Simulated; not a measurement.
## NiS: predicting SCF behaviour

We look at NiS: the coordinates of a database entry, unrelaxed (space group R3m), with 6 atoms per cell. Forces or pressure are large there, so the entry is far from the computed equilibrium and may be faulty or of a sample under other conditions, or the chosen U doesn't suit it. Source: COD entry 8104265; the sample's temperature and pressure aren't taken into account, and it need not be the stable phase.

```yaml
crystal:
  lattice:
    - [4.73800, 2.73549, 1.04933]
    - [-4.73800, 2.73549, 1.04933]
    - [0.00000, -5.47097, 1.04933]
  atoms:
    - { symbol: S, position: [0.71400, 0.36000, 0.71400] }
    - { symbol: S, position: [0.71400, 0.71400, 0.36000] }
    - { symbol: S, position: [0.36000, 0.71400, 0.71400] }
    - { symbol: Ni, position: [0.00000, 0.26400, 0.00000] }
    - { symbol: Ni, position: [0.00000, 0.00000, 0.26400] }
    - { symbol: Ni, position: [0.26400, 0.00000, 0.00000] }
```

Numbers behind element symbols give the atom's place in this list.

Computed with DFT, PBE+U, PAW, plane waves, scalar-relativistic (development build ahead of 0.2.0).

```json
{
  "Hubbard term (Dudarev form)": "U − J = 3.7 eV on Ni d, on Löwdin-orthonormalised all-electron atomic orbitals",
  "Plane-wave cutoff": "420 eV",
  "k-point mesh": "6×6×6 (Γ-centred)",
  "Occupations": "Fermi–Dirac smearing, 0.05 eV",
  "Spin": "collinear, starting moments Ni4 2.00, Ni5 2.00, Ni6 2.00 μB"
}
```

The starting density is a sum of atomic densities. β is the mixing step of the charge; the magnetisation has a step of its own, which the program sets unless it is named.

A static U favours moments and orbital order; the result depends on U and need not be the measured state. Only one magnetic start was run, with no search, so the state need not be the lowest.

Default run: converged in 23 iterations, non-magnetic, no gap on the k-mesh. The search for lower states is off, and runs that name a mixer don't switch to direct minimisation.

Outcome with Broyden, β 0.5, preconditioner local Kerker (limit 80 iterations)?

Converged in 38 iterations: the same free energy.

What happens with cutoff 520 eV?

Converged in 21 iterations: free energy shifted by -1.4 meV/atom, forces change by up to 0.001 eV/Å.

Outcome with Broyden, β 0.7, preconditioner Kerker (limit 80 iterations)?

Converged in 39 iterations: the same free energy.

Rank these settings by the iterations they needed, fewest first.
A. Broyden, β 0.7, preconditioner Kerker
B. default SCF settings
C. Broyden, β 0.7, preconditioner Kerker scaled by the density of states
D. Broyden, β 0.5, preconditioner local Kerker

B (23), D (38), A (39), C (40).

Launched as:
```sh
dft run input.yaml --threads 2 --pin off --max-ram 5120MiB --backend cpu --events-out ev --progress --plain --runs-dir out
```

Machine: 2 threads of Arm Neoverse V2, with other jobs on the host.

About how long does the default run take there, and how much memory does it need?

40 s, 0.52 GiB (23 iterations, 32 k-points after symmetry).
